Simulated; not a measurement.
# BiOI (P4/nmm): the band gap by level of theory

From the experimental literature:
- band gap: 1.83 eV (indirect optical gap from Tauc plot of diffuse reflectance; UV-vis diffuse reflectance; powder; Tauc extrapolation of powder diffuse reflectance, indirect transition assumed from literature; “Multifunctional property exploration: Bi4O5I2 with high visible light photocatalytic performance and a large nonlinear optical effect”, 2019, pmc:9060602)

The calculated numbers come from an electronic-structure code. (Simulation; no magnetic order is allowed.)

The cell is a 6-atom cell of BiOI started from a crystallographic database; cell and atoms were relaxed with r2SCAN+rVV10. Space group P4/nmm (No. 129), tetragonal; a = 3.991 Å, c = 9.233 Å in the conventional setting, 24.51 Å³ an atom. Around Bi lie 4 O at 2.34 Å and 4 I at 3.37 Å; around I lie 4 Bi at 3.37 Å; around O lie 4 Bi at 2.34 Å.

```
CELL_PARAMETERS angstrom
3.99085 0.00000 0.00000
0.00000 3.99085 0.00000
0.00000 0.00000 9.23276
ATOMIC_POSITIONS crystal
Bi 0.00000 0.50000 0.13192
Bi 0.50000 0.00000 0.86808
I 0.00000 0.50000 0.66874
I 0.50000 0.00000 0.33126
O 0.00000 0.00000 0.00000
O 0.50000 0.50000 0.00000
```

Relaxed lattice by functional, symmetry kept:

| functional | k mesh | a (Å) | c (Å) | volume (Å³/atom) |
| --- | --- | --- | --- | --- |
| PBE-D3(BJ) | 6×6×4 | 4.001 | 9.137 | 24.37 |
| r2SCAN+rVV10 | 6×6×4 | 3.991 | 9.233 | 24.51 |
| PBE-D4 | 6×6×4 | 4.000 | 9.131 | 24.35 |

Band edges at fixed r2SCAN+rVV10 geometry:
```
       level  k mesh  gap (eV)      kind                    edges  least direct gap (eV)
         LDA   6×6×4      1.41  indirect  Z–R (0.83) → Γ–Z (0.50)                   1.71
     PBE+SOC   6×6×4      1.18  indirect  Z–R (0.83) → Γ–Z (0.55)                   1.26
      r2SCAN   6×6×4      1.93  indirect           Z–R (0.83) → Z                   2.21
       HSE06   4×4×2      2.33  indirect           Z–R (0.83) → Z                   2.63
    DDH-PBE0   4×4×2      2.29  indirect  Z–R (0.83) → Γ–Z (0.55)                   2.58
        PBE0   4×4×2      3.00  indirect           Z–R (0.83) → Z                   3.30
Hartree-Fock   4×4×2      8.06  indirect           Z–R (0.83) → Z                   8.23
```
Wave cutoffs: 420 eV, 500 eV (r2SCAN).
Points off the special ones are mesh points or PBE's searched band edges, reused at the other levels. PBE's own run along the path (1.57 eV) came before the search for the edges and missed one, so it isn't listed.

HSE06 gives an indirect gap of 2.33 eV, from Z–R (0.83 of the way from Z) to Z; the least direct gap is 2.63 eV at Z.

Among these functionals the gap stays indirect.

Calculation and measurement side by side:
- Gap, measured 1.83 eV (indirect): LDA 1.41 (-0.42), PBE+SOC 1.18 (-0.65), r2SCAN 1.93 (+0.10), HSE06 2.33 (+0.50), DDH-PBE0 2.29 (+0.46), PBE0 3.00 (+1.17), Hartree-Fock 8.06 (+6.23) eV.
Measured gaps include zero-point and thermal shifts, optical ones also the exciton binding, and spin-orbit coupling, which only the levels marked +SOC hold. Reports marked as nanostructured, strained, doped, implanted or mixed samples, and transport gaps, were set aside.

The meshes of the hybrids are coarse, so their gaps aren't converged to the digits shown.

Cost: 12 timed runs behind this (inputs of 6 atoms) took 6.7 s to 3.3 min of wall time each (median 54 s), on 2 threads of AMD EPYC 7R13 (Zen 3), plus one NVIDIA H100 GPU for 5 of the runs. Among them: LDA single point, 6.7 s on 2 threads; PBE band structure, 12 s on 2 threads; PBE-D4 relaxation, 18 s on 2 threads; PBE-D3(BJ) relaxation, 24 s on 2 threads; HSE06 single point, 1.7 min on one NVIDIA H100 GPU, with 2 threads; r2SCAN+rVV10 relaxation, 1.7 min on 2 threads. The times give a sense of scale, and aren't a controlled comparison. The hosts were shared, and the program was a development build.
